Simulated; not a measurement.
EuAl2Ga2

Computed with an electronic-structure code (plane waves, PAW, 420 eV cutoff): PBE+U (U_eff = 6 eV on Eu 4f), scalar-relativistic, collinear spin, 8×8×8 k-mesh, Gaussian smearing of 0.05 eV. The datasets are the program's generated set soft_2.

```
Al Eu Ga
1.0
    -2.16577    2.16577    5.55507
     2.16577   -2.16577    5.55507
     2.16577    2.16577   -5.55507
Al Eu Ga
2 1 2
Direct
  0.75000 0.25000 0.50000
  0.25000 0.75000 0.50000
  0.00000 0.00000 0.00000
  0.61460 0.61460 0.00000
  0.38540 0.38540 0.00000
```

The chain of runs began from a structure of the Materials Project database, expanded in volume; all values here are this work's own. Such entries can be computed or ordered models and not known phases.

Magnetic state: ferromagnetic, site spin moments Eu 6.94 μB.

The cell has space group I4/mmm (read at 0.01 Å). In it the stress is 0.00, 0.00, -0.01, 0.00, 0.00, 0.00 GPa and the largest force component 0.005 eV/Å. Each change below starts from this cell, without further relaxation. Stress is in GPa, positive in compression, in the order xx, yy, zz, yz, xz, xy; energies are counted from the cell above and are free energies with the smearing's entropy, which match forces and stress in a metal.

Problem. What happens when atom 5 (Ga) is moved by 0.08 Å along z?

Solution. The energy changes by 28.1 meV per cell, and the force on it along the shift is -0.721 eV/Å (−F/u = 9.01 eV/Å²). Stress: -0.38, -0.38, 0.36, 0.00, 0.00, 0.00.
| atom | Fx (eV/Å) | Fy | Fz |
| --- | --- | --- | --- |
| Al1 | 0.000 | 0.000 | 0.172 |
| Al2 | 0.000 | 0.000 | 0.172 |
| Eu3 | 0.000 | 0.000 | 0.008 |
| Ga4 | 0.000 | 0.000 | 0.369 |
| Ga5 | 0.000 | 0.000 | -0.721 |
In a harmonic crystal the energy would rise by −½F·u = ½ × 9.01 × 0.08² eV = 28.8 meV, which matches.

Problem. What stress follows from an engineering strain of -2 % in xz, atoms carried along?

Solution. 0.05, 0.00, 0.05, 0.00, 0.95, 0.00 GPa; the energy changes by 6.2 meV per cell.
```tsv
atom	Fx (eV/Å)	Fy	Fz
Al1	0.083	0.000	0.004
Al2	-0.083	0.000	-0.004
Eu3	0.000	0.000	0.000
Ga4	-0.021	0.000	-0.010
Ga5	0.021	0.000	0.010
```
The change of the stress over the strain gives a clamped-atom stiffness of about 48 GPa for this component.
In a harmonic crystal the energy would rise by V(½Cε² − σ₀ε), with σ₀ the stress of the unstrained cell, = 6.2 meV, which matches.

Problem. All atoms and the cell are disturbed at random:
```xyz
5
Lattice="-2.2924 2.1648 5.6655 2.1559 -2.1984 5.6253 2.2485 2.1544 -5.6786" Properties=species:S:1:pos:R:3 pbc="T T T"
Al    0.0015    2.1971    2.6962
Al    2.2243   -0.0189    2.8507
Eu    0.0422   -0.0636    0.0389
Ga   -0.1394    0.0082    6.9643
Ga   -0.1533   -0.0354    4.3529
```
Give the energy change, the stress and the forces.

Solution. 178.3 meV per cell; stress -0.23, -0.96, -1.63, 0.31, 1.08, 0.45 GPa.
| atom | Fx (eV/Å) | Fy | Fz |
| --- | --- | --- | --- |
| Al1 | -0.341 | -0.263 | 0.663 |
| Al2 | -0.645 | 0.110 | -0.264 |
| Eu3 | -0.279 | 0.204 | -0.188 |
| Ga4 | 0.545 | -0.159 | -0.302 |
| Ga5 | 0.720 | 0.108 | 0.092 |

These numbers lack spin–orbit coupling. The run wasn't fully tested for a lower electronic state. Site moments are of spin, integrated over atomic spheres. No antiparallel order was tried.

Timing: 4 timed runs behind this (inputs of 5 atoms) needed 16 s to 1.8 min of wall time each, on 4 threads of Arm Neoverse V2. Launch command: `dft run input.yaml --threads 4 --pin off --max-ram 7168MiB --backend cpu --events-out ev --progress --plain --runs-dir out`. The hosts were shared, and the program was a development build.
